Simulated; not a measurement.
# Fe: projected density of states with revPBE

Crystal: Fe.

```
Fe
1.0
     0.02466    1.74032    1.76881
     1.76939    0.00758    1.78590
     1.79126    1.77927   -0.01429
Fe
1
Cartesian
  0.0000 0.0000 0.0000
```

This isn't the form of Fe at room conditions, which is bcc.

The cell isn't the ideal one: cell sheared at random, sigma 0.01, atoms nudged by 0.01 Å.

```
Program             : unnamed code
Task                : projected density of states
Functional          : revPBE
Potentials or basis : built-in PAW
Cutoff              : 420 eV (not typed: the program's choice for these potentials)
k mesh              : 7 × 7 × 7
Occupations         : fermi-dirac, width 0.05 eV
Spin                : collinear spin, ferromagnetic start
Starting moments    : [3.0] μB
```

```
Pressure                             : -4.3 GPa
Band gap on the k mesh               : none (metal or under the smearing width)
Net moment                           : 1.29 μB per cell
Absolute moment                      : 1.36 μB per cell
Site moments                         : Fe +1.32 μB
Density of states at the Fermi level : 1.69 states/eV per cell
```

Stress tensor (GPa, compression positive):
```
-4.12 -4.65 -0.16
-4.65 -2.62  2.90
-0.16  2.90 -6.28
```

Levels at points of the mesh, in eV from the Fermi level:
Spin up:
```tsv
k point	band 5	band 6	band 7	band 8	band 9	band 10	band 11	band 12
(0.00, 0.00, 0.00)	-8.71	-2.13	-2.06	-1.84	-1.09	-0.99	21.86	26.18
```
Spin down:
| k point | band 4 | band 5 | band 6 | band 7 | band 8 | band 9 | band 10 | band 11 |
| --- | --- | --- | --- | --- | --- | --- | --- | --- |
| (0.00, 0.00, 0.00) | -52.12 | -8.62 | -1.17 | -1.09 | -0.85 | 0.84 | 0.97 | 21.64 |

States per cell in windows of 0.5 eV (zero at the Fermi level; states under -8 eV left out):
```
from (eV)    up  down  Fe 3d up  Fe 3d down  Fe 4s up  Fe 4s down
     -8.0  0.02  0.02      0.00        0.00      0.02        0.01
     -7.5  0.02  0.02      0.00        0.00      0.02        0.02
     -7.0  0.03  0.03      0.00        0.00      0.03        0.02
     -6.5  0.04  0.03      0.00        0.00      0.03        0.03
     -6.0  0.05  0.04      0.01        0.01      0.04        0.03
     -5.5  0.10  0.05      0.04        0.01      0.05        0.04
     -5.0  0.26  0.07      0.19        0.02      0.07        0.05
     -4.5  0.35  0.14      0.30        0.08      0.05        0.06
     -4.0  0.35  0.23      0.33        0.17      0.01        0.06
     -3.5  0.41  0.34      0.39        0.29      0.01        0.04
     -3.0  0.40  0.34      0.38        0.31      0.01        0.01
     -2.5  0.65  0.34      0.60        0.32      0.03        0.01
     -2.0  0.61  0.42      0.56        0.38      0.02        0.02
     -1.5  0.55  0.47      0.52        0.42      0.01        0.02
     -1.0  0.43  0.49      0.42        0.46      0.01        0.01
     -0.5  0.45  0.35      0.43        0.33      0.01        0.01
      0.0  0.54  0.36      0.52        0.35      0.01        0.01
      0.5  0.08  0.49      0.06        0.47      0.02        0.01
      1.0  0.08  0.68      0.04        0.67      0.02        0.01
      1.5  0.07  0.36      0.03        0.35      0.03        0.01
      2.0  0.07  0.11      0.03        0.08      0.03        0.02
      2.5  0.07  0.09      0.02        0.05      0.03        0.02
      3.0  0.07  0.09      0.02        0.04      0.02        0.03
      3.5  0.06  0.08      0.01        0.03      0.02        0.02
      4.0  0.06  0.07      0.01        0.02      0.02        0.02
      4.5  0.05  0.07      0.01        0.02      0.01        0.02
      5.0  0.04  0.06      0.01        0.01      0.01        0.02
      5.5  0.04  0.05      0.00        0.01      0.01        0.01
      6.0  0.03  0.04      0.00        0.01      0.00        0.01
      6.5  0.01  0.03      0.00        0.00      0.00        0.01
      7.0  0.03  0.01      0.00        0.00      0.02        0.00
      7.5  0.08  0.02      0.01        0.00      0.04        0.01
```

Wall time 18 s on 2 threads of Arm Neoverse V1 (shared host), peak memory 0.42 GiB.

Caveat: the k mesh is coarse (spacing up to 0.45 Å⁻¹), so the values aren't converged; the PAW data sets come from PBE, with cores solved anew for the run's functional, which leaves a small shift of forces and pressure.
